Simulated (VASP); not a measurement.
Write the native input for VASP 6.6.1 that does the following.

```
Task                   : single point
Functional             : PBE
Potentials or basis    : VASP PAW PBE potentials, release 64 (K_sv, S)
Cutoff                 : 520 eV
k mesh                 : 5 × 5 × 1
Occupations            : fermi-dirac, width 0.05 eV
Spin                   : no spin polarisation
Dipole correction      : yes
Further INCAR settings : ALGO = Normal; EDIFF = 1e-07; NBANDS = 46
```

The structure of K2S lies in POSCAR:

```
K2S
1.0
    5.2262262197      0.0000000000      0.0000000000
    0.0000000000      5.2262262197      0.0000000000
    0.0000000000      0.0000000000     24.2387500000
K S
6 3
Direct
    0.5000000000      0.0000000000      0.3094218968
    0.0000000000      0.5000000000      0.3094218968
    0.0000000000      0.5000000000      0.4618843794
    0.5000000000      0.0000000000      0.4618843794
    0.5000000000      0.0000000000      0.6143468619
    0.0000000000      0.5000000000      0.6143468619
    0.5000000000      0.5000000000      0.3856531381
    0.0000000000      0.0000000000      0.5381156206
    0.5000000000      0.5000000000      0.6905781032
```

The cell isn't the ideal one: the (1 0 0) slab of K2S, cut from the database cell, not relaxed.

These files were run (other wordings do the same):

INCAR

```
PREC     = Accurate       # precision mode
ENCUT    = 520            # plane-wave cutoff, eV
EDIFF    = 1E-7           # SCF threshold, eV
ISMEAR   = -1             # smearing method
SIGMA    = 0.05           # smearing width, eV
LREAL    = False          # projectors in reciprocal space
LASPH    = True           # aspherical terms in the spheres
NELM     = 100            # most SCF steps
ALGO     = Normal         # electronic algorithm
ISIF     = 2              # what is computed and relaxed
LWAVE    = False          # write WAVECAR
LCHARG   = False          # write CHGCAR
LDIPOL   = True         
IDIPOL   = 3            
DIPOL    = 0.5 0.5 0.487
GGA      = PE             # functional
NBANDS   = 46             # bands
```

KPOINTS

```
Automatic mesh
0
Gamma
  5 5 1
```

Potentials or basis: VASP PAW PBE potentials, release 64 (K_sv, S).

Command:

```console
$ cat potpaw_PBE.64/K_sv/POTCAR potpaw_PBE.64/S/POTCAR > POTCAR
$ mpirun -np 1 vasp_std > vasp.out
```

It gave:

| Quantity | Value |
| --- | --- |
| Largest force | 0.786 eV/Å |
| Band gap on the k mesh | none (metal or under the smearing width) |

Wall time 7.4 min on 1 thread of Intel(R) Xeon(R) Platinum 8259CL CPU @ 2.50GHz (Skylake/Cascade Lake), with other jobs on the host, peak memory 0.63 GiB.
